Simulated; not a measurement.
# Polymorphs of Al5W

Theory: DFT PBE, scalar-relativistic, plane waves, PAW. All cells share a 420 eV cutoff and Γ-centred k meshes spaced at most 0.3 Å⁻¹ (0.19 for metals, 2π included).

Temperature and zero-point effects are left out. The comparison covers the computed candidates alone. The k mesh leaves about 4 meV/atom of noise in metals. Spin–orbit coupling is left out. No run is spin-polarised.

```
#                    started from       space group  atoms  V (Å³/atom)  ΔE (meV/atom)  gap on mesh (eV)  rattle test
1                   database cell  P6_322 (No. 182)     12         15.5              0              0.00            -
2                  a rattled cell   P-62m (No. 189)      6         15.7            124              0.00            -
3  sites of a reported Be5Au cell   F-43m (No. 216)      6         15.4            216              0.00            -
4                      CaCu5 type  P6/mmm (No. 191)      6         16.3            623              0.00  falls lower
```

The lowest structure: Space group P6_322 (No. 182), hexagonal, a = 4.911 Å, c = 8.884 Å. Al on Wyckoff site b (2 atoms of the primitive cell) is coordinated by 9 Al at 2.77–2.84 Å and 3 W at 2.84 Å; Al on Wyckoff site d (2 atoms of the primitive cell) is coordinated by 9 Al at 2.75–2.84 Å and 3 W at 2.84 Å; around Al on Wyckoff site g (6 atoms of the primitive cell) lie 2 W at 2.75 Å and 10 Al at 2.75–2.88 Å; around W lie 12 Al at 2.75–2.84 Å. Its energy against the elements is -0.15 eV/atom. Energies over the elements count from the lowest elemental structures computed at the same level, with no empirical corrections.

```xyz
12
Lattice="4.9105 0.0000 0.0000 -2.4553 4.2526 0.0000 0.0000 0.0000 8.8844" Properties=species:S:1:pos:R:3 pbc="T T T"
Al    0.0000    0.0000    6.6633
Al    0.0000    0.0000    2.2211
Al    0.0000    2.8351    6.6633
Al    2.4553    1.4175    2.2211
Al    0.8303    1.4381    0.0000
Al   -0.8303    1.4381    4.4422
Al    1.6605    0.0000    4.4422
Al    3.2500    0.0000    0.0000
Al   -1.6250    2.8146    0.0000
Al    1.6250    2.8146    4.4422
W     0.0000    2.8351    2.2211
W     2.4553    1.4175    6.6633
```

The second: Space group P-62m (No. 189), hexagonal, a = 4.815 Å, c = 4.683 Å. Al on Wyckoff site d (2 atoms of the primitive cell) is coordinated by 3 W at 2.78 Å and 9 Al at 2.78–2.86 Å; Al on Wyckoff site f (3 atoms of the primitive cell) has 2 Al at 2.66 Å, 2 W at 2.80 Å and 8 Al at 2.84–2.86 Å; around W lie 12 Al at 2.78–2.80 Å.

Run times: 10 of the runs behind this needed 1.9 s to 4.2 min of wall time each (median 45 s), on 1 to 2 threads of Intel Xeon 6975P-C (Granite Rapids) or Intel Xeon Platinum 8259CL (Skylake/Cascade Lake), where recorded. Launch command of the longest: `dft run input.yaml --threads 1 --pin off --max-ram 2560MiB --backend cpu --events-out ev --progress --plain --runs-dir out`. Some hosts were shared, so the times are rough. The program was a development build.
